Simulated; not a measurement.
BaF2 (started from an entry of an open crystallographic database), relaxed with r2SCAN, was run under altered settings. All numbers are computed, without spin polarisation but where a row says otherwise.

```
CELL_PARAMETERS angstrom
0.00000 3.09716 3.09716
3.09716 0.00000 3.09716
3.09716 3.09716 0.00000
ATOMIC_POSITIONS crystal
Ba 0.00000 0.00000 0.00000
F 0.25000 0.25000 0.25000
F 0.75000 0.75000 0.75000
```

The base run's other keys:
```yaml
kpoints:
  mp_grid: { grid: [4, 4, 4] }
hamiltonian:
  xc: hse06
scf:
  occupations: { method: fixed }
  n_extra_bands: 4
```

It takes 15 iterations with 1211 plane waves at 420 eV and 8 k points, and leaves a mean stress of +0.37 GPa. The gap over this mesh is 8.767 eV. It ran on 4 threads of Arm Neoverse N1, with other jobs on the host.

Outcomes, with energy and stress as changes against the base:

| setting | outcome | ΔF (meV/atom) | Δ mean stress (GPa) | gap on the mesh (eV) | iterations | wall time |
| --- | --- | --- | --- | --- | --- | --- |
| PBE hybrid, exx coeff 1.0, omega 0.3 1/Å | converged | – | -3.0 | 13.846 | 23 | 15 s |
| PBE hybrid, exx coeff 0.1, omega 0.3 1/Å | converged | – | +0.6 | 7.496 | 9 | 11 s |
| PBE hybrid, exx coeff 0.4, omega 0.2078 1/Å | converged | – | -0.6 | 9.962 | 14 | 12 s |
| PBE hybrid, exx coeff 0.75, omega 0.1 1/Å | converged | – | -2.1 | 13.989 | 19 | 14 s |
| PBE hybrid, exx coeff 1.5, unscreened | refused | – | – | – | – | 0.04 s |
| kpoints.mp_grid.grid: [3, 3, 3] | converged | +0.1 | 0.0 | 8.847 | 14 | 6.5 s |

A dash marks a value that wasn't obtained or can't be compared. Stress is positive in compression. The base took 11 s.

- PBE hybrid, exx coeff 1.0, omega 0.3 1/Å. That is 100 % exact exchange, screened with ω = 0.3 1/Å, against HSE06's 25 % screened at 0.208 1/Å. The mean stress moves by -3.0 GPa and the gap on the mesh by +5.079 eV (to 13.846). Totals of different functionals aren't comparable.
- PBE hybrid, exx coeff 0.1, omega 0.3 1/Å. That is 10 % exact exchange, screened with ω = 0.3 1/Å, against HSE06's 25 % screened at 0.208 1/Å. The mean stress moves by +0.6 GPa and the gap on the mesh by -1.270 eV (to 7.496). Totals of different functionals aren't comparable.
- PBE hybrid, exx coeff 0.4, omega 0.2078 1/Å. That is 40 % exact exchange, screened with ω = 0.2078 1/Å, against HSE06's 25 % screened at 0.208 1/Å. The mean stress moves by -0.6 GPa and the gap on the mesh by +1.195 eV (to 9.962). Totals of different functionals aren't comparable.
- PBE hybrid, exx coeff 0.75, omega 0.1 1/Å. That is 75 % exact exchange, screened with ω = 0.1 1/Å, against HSE06's 25 % screened at 0.208 1/Å. The mean stress moves by -2.1 GPa and the gap on the mesh by +5.222 eV (to 13.989). Totals of different functionals aren't comparable. The program warns that on this mesh the truncation of the exchange isn't bounded, so part of the change can be an error of the mesh.
- PBE hybrid, exx coeff 1.5, unscreened. It is rejected at once. Error: invalid value for `hamiltonian.xc.exx.coeff`: must be finite and in (0, 1]; got 1.5

Spin-orbit coupling is left out.

The stress of a hybrid is loosely converged in these runs.

The meshes of the hybrids are coarse, so their gaps aren't converged to the digits shown.
